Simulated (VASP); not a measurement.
# GaSb: 2 changes to a working input (elastic tensor)

GaSb, F-43m (no. 216), 2 atoms in the cell. PBE, elastic tensor by finite differences; PAW potentials Sb, Ga_d (PBE set).

This input works:

INCAR:
```
ALGO     = Normal         # electronic algorithm
EDIFF    = 1E-7           # SCF threshold, eV
ENCUT    = 430            # plane-wave cutoff, eV
GGA      = PE             # functional
IBRION   = 6              # ionic algorithm
ISIF     = 3              # what is computed and relaxed
ISMEAR   = 0              # smearing method
KPAR     = 2            
LASPH    = T              # aspherical terms in the spheres
LCHARG   = F              # write CHGCAR
LREAL    = F              # projectors in reciprocal space
LWAVE    = F              # write WAVECAR
NELM     = 120            # most SCF steps
NFREE    = 2            
NSW      = 1              # ionic steps
POTIM    = 0.015          # step
PREC     = Accurate       # precision mode
SIGMA    = 0.02           # smearing width, eV
```

KPOINTS:
```
Automatic mesh
0
Gamma
  6 6 6
  0 0 0
```

POSCAR:
```
GaSb
1.0
    0.0000000000      3.1085691529      3.1085691529
    3.1085691529      0.0000000000      3.1085691529
    3.1085691529      3.1085691529      0.0000000000
Sb Ga
1 1
Direct
    0.7500000000      0.7500000000      0.7500000000
    0.0000000000      0.0000000000      0.0000000000
```

Commands:
```
cat potpaw_PBE.64/Sb/POTCAR potpaw_PBE.64/Ga_d/POTCAR > POTCAR
mpirun -np 2 vasp_std > vasp.out
```

Change A:

```
- ENCUT = 430
+ ENCUT = 170
```

Change B:

```
- KPAR = 2
+ KPAR = 1
+ NCORE = 2
```

How does each of the changed runs end?

## Answer

- A: The run ends normally, but its results are wrong: bulk modulus 284 in place of 45.48 GPa; shear modulus 158.6 in place of 23.79 GPa; lowest eigenvalue of the elastic tensor 161.9 in place of 28.28 GPa. Cutoff far too low.
- B: VASP stops with «VASP internal routines have requested a change of the k-point set. Unfortunately, this is only possible if NPAR=number of nodes. Please remove the tag NPAR from the INCAR file and restart the calculation». Band parallelism (NCORE) with strains that lower the symmetry.

The strains lower the symmetry, so the set of k points changes, which VASP can't do with NCORE above 1.

The working inputs serve as the yardstick here. Their own meshes and cutoffs needn't be converged.

On the elastic constants: by a convention, VASP's IBRION = 6 tables leave the cell's pressure out of the nine constants of the upper-left block (C11, C12, …, C33), while the moduli follow from the slopes of stress against strain, which include it. A cell that was relaxed at other settings is under some stress, which a low cutoff or a coarse mesh can make large. So each run's own pressure, from the first "in kB" line of its OUTCAR, was added to those nine before the moduli above were worked out. For these runs it lies between −68.6 and −0.01 GPa (negative under tension).

Run times: 4 timed runs behind this (inputs of 2 atoms; 1 unconverged or failed) lasted 10 s to 88 min of wall time each, on 2 MPI ranks of Intel Xeon Platinum 8259CL (Skylake/Cascade Lake). Of these: PBE relaxation, 88 min. The hosts were shared, so the times are rough.
